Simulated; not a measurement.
Point defect: H interstitial in AlAs

All numbers below come from an electronic-structure code, DFT PBE, scalar-relativistic, plane waves, PAW. Run with 420 eV cutoff, 3×3×3 k-mesh, Gaussian smearing of 0.01 eV, collinear spin in charge 0 alone.

Host crystal, relaxed:

```yaml
crystal:
  lattice:
    - [0.00000, 2.86396, 2.86396]
    - [2.86396, 0.00000, 2.86396]
    - [2.86396, 2.86396, 0.00000]
  atoms:
    - { symbol: Al, position: [0.00000, 0.00000, 0.00000] }
    - { symbol: As, position: [0.75000, 0.75000, 0.75000] }
```

Supercell of 32 atoms, rows in host cell vectors: 1 -3 1; 1 1 -3; 1 1 1. Atoms relax at the host's cell, keeping the symmetry that the supercell leaves at the site. The cell is small, so energies carry finite-size errors of tenths of an eV. The host's Kohn–Sham gap is 1.50 eV. Atoms are taken from and returned to the elements' standard states. Charged cells are corrected for image charges with the computed static dielectric tensor (mean 11.6) and aligned with the host's potential at far atoms (alignment terms reach 0.12 eV; the program doubts the alignment in some charges, where it is up to 0.12 eV). No band-filling term is added, and the Fermi level counts from the host's valence band top.

Defect: H interstitial set at (0.250, 0.250, 0.250) of the host cell. Before relaxation its nearest neighbours are 4 Al at 2.48 Å, 6 As at 2.86 Å.

```json
{"charge": "+1", "E_f at the valence band top (eV)": "2.14", "over the neutral state (eV)": "0.24", "moment (μB)": "0.00", "largest move (Å)": "0.12", "atoms near the site": "4 Al at 2.36 Å, 6 As at 2.92 Å"}
{"charge": "0", "E_f at the valence band top (eV)": "1.90", "over the neutral state (eV)": "0.00", "moment (μB)": "1.00", "largest move (Å)": "0.07", "atoms near the site": "4 Al at 2.41 Å, 6 As at 2.90 Å"}
{"charge": "-1", "E_f at the valence band top (eV)": "2.04", "over the neutral state (eV)": "0.14", "moment (μB)": "0.00", "largest move (Å)": "0.26", "atoms near the site": "4 Al at 2.22 Å"}
```

Among the charges computed the stable one is 0 at the valence band top, changing to -1 at 0.14 eV. In charge +1 the extra carrier would gain by moving to a band edge of the host, so it isn't bound in the gap. In charge +1, 0 the cell has partly filled bands: a level of the defect may be part filled, the carrier may sit in the host's bands, or levels may cross between the k points, so transitions that involve it are doubtful. Other sites of the defect weren't tried.

Time and hardware: 7 of the runs behind this took 1.9 s to 2.5 min of wall time each (median 26 s), on 1 to 4 threads of Arm Neoverse V2 or Intel Xeon at 2.5 GHz (Skylake/Cascade Lake), where recorded. Of these: PBE single point (32 atoms), 26 s on 4 threads; PBE relaxation (3 runs, 33 atoms), 77 s to 2.5 min each on 4 threads. Launch command of the longest: `dft run input.yaml --threads 4 --pin off --max-ram 10240MiB --backend cpu --events-out ev --progress --plain --runs-dir out`. This isn't a like-for-like benchmark. Some machines were shared, so the times are rough. The program was a development build.
